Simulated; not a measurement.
## TmAs: equation of state with PBE

The system is TmAs.

```
Tm As
1.0
     0.00000    2.85550    2.85550
     2.85550    0.00000    2.85550
     2.85550    2.85550    0.00000
Tm As
1 1
Direct
  0.00000 0.00000 0.00000
  0.50000 0.50000 0.50000
```

```yaml
Program: an electronic-structure code
Task: equation of state
Functional: PBE
Potentials_or_basis: built-in PAW
Cutoff: 420 eV
Density_cutoff: 1680 eV
k_mesh: 8 × 8 × 8
Occupations: fermi-dirac, width 0.05 eV
Spin: collinear spin, ferromagnetic start
Starting_moments: "[2.0, 0.0] μB"
```

```json
{
  "Equilibrium volume": "24.63 Å³/atom (rough: see the caveat)",
  "Bulk modulus": "60 GPa (rough)"
}
```

Energy against volume, from the lowest point:
```
volume (Å³/atom)  energy (meV/atom)
          21.886              69.34
          22.352              46.12
          22.818              28.17
          23.283              15.00
          23.749               6.18
          24.215               1.30
          24.680               0.00
```

All runs of the series together: 2.9 min on 2 threads of Arm Neoverse V2, with other jobs on the host.

Caveat: the minimum lies near or beyond the end of the volumes run; without U or exact exchange the f levels are misplaced, which can shift volumes. The state reached can hang on the start; a lower one may exist.
